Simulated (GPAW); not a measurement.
SnS, 2 atoms in the cell. The structure is cubic, space group F-43m (No. 216). The conventional cell has a = 6.530 Å, b = 6.530 Å, c = 6.530 Å, α = 90.00°, β = 90.00°, γ = 90.00°. Around Sn (site symmetry -43m) lie 4 S at 2.83 Å. S (site symmetry -43m) has 4 Sn at 2.83 Å as nearest neighbours. Measurements of this composition are mostly on another form, of space group No. 62.

| Property | Result |
| --- | --- |
| Program | GPAW 26.7.0 |
| Task | G0W0 quasiparticle levels |
| Functional | LDA |
| Potentials or basis | the program's PAW data sets (release 1.2.1) made for this functional |
| Cutoff | 450 eV |
| Basis | pw |
| k mesh | 4 × 4 × 4 |
| Occupations | fermi-dirac, width 0.001 eV |
| Spin | no spin polarisation |
| Response ecut | 150 eV |
| Frequency | ppa |
| Extrapolate | yes |
| Qp bands | 2 |
| Integrate gamma | WS |
| Maxiter | 150 |
| Vertex | none |
| All k | no |
| Response bands | 290 |

Potentials or basis: the program's PAW data sets (release 1.2.1) made for this functional, pw.

Command:

```sh
$ OMP_NUM_THREADS=1 python run.py
```

Hardware: 1 thread of Intel(R) Xeon(R) Platinum 8259CL CPU @ 2.50GHz (Skylake/Cascade Lake) (shared host).

Estimate the wall time of this run.

Run time: 31 min on 1 thread of Intel(R) Xeon(R) Platinum 8259CL CPU @ 2.50GHz (Skylake/Cascade Lake), on a shared host, peak memory 0.49 GiB. Counts: scf iterations 10, plane waves 1540, bands 19, k points 8.
